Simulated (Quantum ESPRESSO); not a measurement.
A calculation with Quantum ESPRESSO 7.5 of Ta2CS2 (ASE script, Cartesian positions):

File run.py:

```python
import numpy as np
from ase.calculators.espresso import Espresso, EspressoProfile
from ase.io import read

atoms = read('Ta2CS2.xyz')

input_data = {
    'control': {'calculation': 'scf', 'prefix': 'pwscf', 'outdir': './tmp', 'tprnfor': True, 'tstress': True, 'disk_io': 'nowf'},
    'system': {'ecutwfc': 55.0, 'ecutrho': 440.0, 'nbnd': 30, 'occupations': 'smearing', 'smearing': 'fd', 'degauss': 0.00367493},
    'electrons': {'conv_thr': 1e-09, 'electron_maxstep': 120, 'mixing_beta': 0.5},
}
pseudopotentials = {'S': 's_pbe_v1.4.uspp.F.UPF', 'Ta': 'Ta_pbe_v1.uspp.F.UPF', 'C': 'C.pbe-n-kjpaw_psl.1.0.0.UPF'}
profile = EspressoProfile(command='pw.x', pseudo_dir='pseudo')
dft = Espresso(profile=profile, input_data=input_data, pseudopotentials=pseudopotentials, kpts=(9, 9, 3), koffset=(0, 0, 0))
atoms.calc = dft

print(f'energy {atoms.get_potential_energy():.8f} eV')
print('forces (eV/A)')
print(np.round(atoms.get_forces(), 6))
print('stress (eV/A^3, Voigt)')
print(np.round(atoms.get_stress(), 8))
print(f'Fermi level {dft.get_fermi_level():.4f} eV')
```

Contents of Ta2CS2.xyz:

```xyz
5
Lattice="3.2867645185 0.0000000000 0.0000000000 -1.6433822592 2.8464215693 0.0000000000 0.0000000000 0.0000000000 8.8236946500" Properties=species:S:1:pos:R:3 pbc="T T T"
Ta    -0.0000000001      1.8976143796      1.1839185238
Ta     1.6433822594      0.9488071897      7.6397761262
S      1.6433822594      0.9488071897      2.7872344897
S     -0.0000000001      1.8976143796      6.0364601603
C      0.0000000000      0.0000000000      0.0000000000
```

Potentials or basis: SSSP 1.3 efficiency PBE.

Command:

```bash
$ OMP_NUM_THREADS=1 python run.py
```

The cell comes from a database or a generator and needn't be the stable form of this composition.

Write the same calculation in another form: native input, structure typed inline.

As run:

The input pw.in:

```
&CONTROL
  calculation = 'scf'
  prefix = 'pwscf'
  outdir = './tmp'
  pseudo_dir = './pseudo'
  tprnfor = .true.
  tstress = .true.
  disk_io = 'nowf'
/
&SYSTEM
  ibrav = 0
  nat = 5
  ntyp = 3
  ecutwfc = 55
  ecutrho = 440
  nbnd = 30
  occupations = 'smearing'
  smearing = 'fd'
  degauss = 0.00367493
/
&ELECTRONS
  conv_thr = 1d-09
  electron_maxstep = 120
  mixing_beta = 0.5
/
ATOMIC_SPECIES
Ta   180.9479 Ta_pbe_v1.uspp.F.UPF
S     32.0600 s_pbe_v1.4.uspp.F.UPF
C     12.0110 C.pbe-n-kjpaw_psl.1.0.0.UPF
CELL_PARAMETERS angstrom
   3.2867645185    0.0000000000    0.0000000000
  -1.6433822592    2.8464215693    0.0000000000
   0.0000000000    0.0000000000    8.8236946500
ATOMIC_POSITIONS crystal
Ta     0.3333333333    0.6666666667    0.1341749200
Ta     0.6666666667    0.3333333333    0.8658250800
S      0.6666666667    0.3333333333    0.3158806600
S      0.3333333333    0.6666666667    0.6841193400
C      0.0000000000    0.0000000000    0.0000000000
K_POINTS automatic
9 9 3 0 0 0
```

Potentials or basis: SSSP 1.3 efficiency PBE.

Command:

```bash
$ OMP_NUM_THREADS=1 pw.x -in pw.in > pw.out
```

Both were run:

|  | ASE script, Cartesian positions | native input, structure typed inline |
| --- | --- | --- |
| Pressure | 1.5 GPa | 1.5 GPa |
| Largest force | 0.260 eV/Å | 0.260 eV/Å |
| Band gap on the k mesh | none (metal or under the smearing width) | none (metal or under the smearing width) |

Keys that steer only the numerical path or the files written may differ.

Caveat: this functional lacks dispersion, which binds the layers, so the pressure and a relaxed spacing across them are unreliable.

Two timed runs behind this (PBE single point; inputs of 5 atoms) needed 1.8 min of wall time each, on one thread of Arm Neoverse V1. The hosts were shared, so the times are rough.
